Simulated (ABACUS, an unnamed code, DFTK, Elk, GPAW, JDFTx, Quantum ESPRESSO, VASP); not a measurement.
## One calculation of AlN, 9 ways

```
Al N
1.0
     0.00000    2.18399    2.18399
     2.18399    0.00000    2.18399
     2.18399    2.18399    0.00000
Al N
1 1
Direct
  0.00000 0.00000 0.00000
  0.25000 0.25000 0.25000
```

Measurements of this composition are mostly on another form, of space group No. 186.

Alike in all runs: task equation of state; functional PBE; k mesh 10 × 10 × 10; occupations fermi-dirac, width 0.05 eV; no spin polarisation; no spin-orbit coupling.

```json
{"program and potentials": "JDFTx, PseudoDojo-SR-PBE-0.5-standard", "plane-wave cutoff (eV)": "1143", "notes": "-", "equilibrium volume (Å³/atom)": "10.65", "bulk modulus (GPa)": "192.9"}
{"program and potentials": "unnamed code, unnamed-code PAW (earlier soft set)", "plane-wave cutoff (eV)": "420", "notes": "-", "equilibrium volume (Å³/atom)": "10.67", "bulk modulus (GPa)": "193.3"}
{"program and potentials": "DFTK, PseudoDojo SR PBE 0.4.1 standard (PBE)", "plane-wave cutoff (eV)": "1143", "notes": "-", "equilibrium volume (Å³/atom)": "10.65", "bulk modulus (GPa)": "192.9"}
{"program and potentials": "GPAW, GPAW PAW data sets (gpaw-data 1.2.1)", "plane-wave cutoff (eV)": "800", "notes": "-", "equilibrium volume (Å³/atom)": "10.75", "bulk modulus (GPa)": "192.4"}
{"program and potentials": "Quantum ESPRESSO, SSSP 1.3 efficiency PBE", "plane-wave cutoff (eV)": "816", "notes": "-", "equilibrium volume (Å³/atom)": "10.69", "bulk modulus (GPa)": "194.4"}
{"program and potentials": "VASP, PBE PAW files Al, N, 520 eV", "plane-wave cutoff (eV)": "520", "notes": "-", "equilibrium volume (Å³/atom)": "10.66", "bulk modulus (GPa)": "193.7"}
{"program and potentials": "unnamed code, all-electron LAPW, scalar-relativistic", "plane-wave cutoff (eV)": "-", "notes": "-", "equilibrium volume (Å³/atom)": "10.67", "bulk modulus (GPa)": "192.6"}
{"program and potentials": "ABACUS, PseudoDojo NC SR 0.4.1 PBE standard, plane waves", "plane-wave cutoff (eV)": "1143", "notes": "-", "equilibrium volume (Å³/atom)": "10.65", "bulk modulus (GPa)": "192.9"}
{"program and potentials": "Elk, all-electron APW+lo, large basis", "plane-wave cutoff (eV)": "-", "notes": "-", "equilibrium volume (Å³/atom)": "10.67", "bulk modulus (GPa)": "192.6"}
```

The equilibrium volume spans 10.65 (ABACUS, PseudoDojo NC SR 0.4.1 PBE standard, plane waves) to 10.75 Å³/atom (GPAW, GPAW PAW data sets (gpaw-data 1.2.1)), with all-electron results at 10.67. The bulk modulus spans 192.4 (GPAW, GPAW PAW data sets (gpaw-data 1.2.1)) to 194.4 GPa (Quantum ESPRESSO, SSSP 1.3 efficiency PBE), with all-electron results at 192.6.

The functional is the same throughout but for its coding, so the spread measures potentials, basis and numerics; runs on potential files found faulty are left out.

Wall time of the runs with 2 atoms in the input, where recorded: PBE equation of state in the unnamed code (2 runs), 6.1 s to 2.2 min each on one thread. Each time covers all that its run computed. The hosts were shared with other jobs. The unnamed code was a development build. The version of Quantum ESPRESSO was 7.5.
